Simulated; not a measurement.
Calculated coordination and Na-23 quadrupole coupling for Na₃BP₂

Cell: a Materials Project structure (computed, not necessarily an observed phase), atoms as given.

Space group P2_1/c (No. 14); a = 7.0092, b = 9.3055, c = 9.1605 Å, β = 110.92°.

```
site  Wyckoff  site symmetry       x       y       z
 Na1       4e              1  0.7362  0.2866  0.8176
 Na2       4e              1  0.2433  0.0693  0.9780
 Na5       4e              1  0.7783  0.9729  0.6112
   B       4e              1  0.2248  0.1713  0.6822
 P17       4e              1  0.4467  0.4386  0.2317
 P21       4e              1  0.9973  0.2755  0.6353
```

One atom of each set is listed.

Level of theory: DFT, PBE, plane waves and PAW, scalar-relativistic, 420 eV cutoff, Γ-centred 4×3×4 k-points, Fermi–Dirac smearing 0.02 eV.

Q(Na-23) = 104.0 mb.

Question: Rank these Na sites by |C_Q|, smallest first.
A. Na1: 4 P at 2.82–2.89 Å
B. Na5: 4 P at 2.94–3.18 Å; also 3 B at 3.00–3.49 Å, 2 Na at 3.43–3.55 Å
C. Na2: 2 B at 2.83–3.08 Å, 5 P at 2.99–3.56 Å; also 9 Na at 3.71–3.97 Å

Answer: A (1.000 MHz, η = 0.47), B (1.86 MHz, η = 0.34), C (2.15 MHz, η = 0.89).

Like point charges on the first shell alone (each adding as 1/d³) would give the same order, so the shape of the shell goes a long way to explain it.

Time and hardware: the run behind this (24 atoms in its input) needed 60 s on one thread of Intel Xeon 6975P-C (Granite Rapids). Command: `dft run input.yaml --threads 1 --pin off --max-ram 2560MiB --backend cpu --events-out ev --progress --plain --runs-dir out`. The host was shared, so the time is rough. The program was a development build.
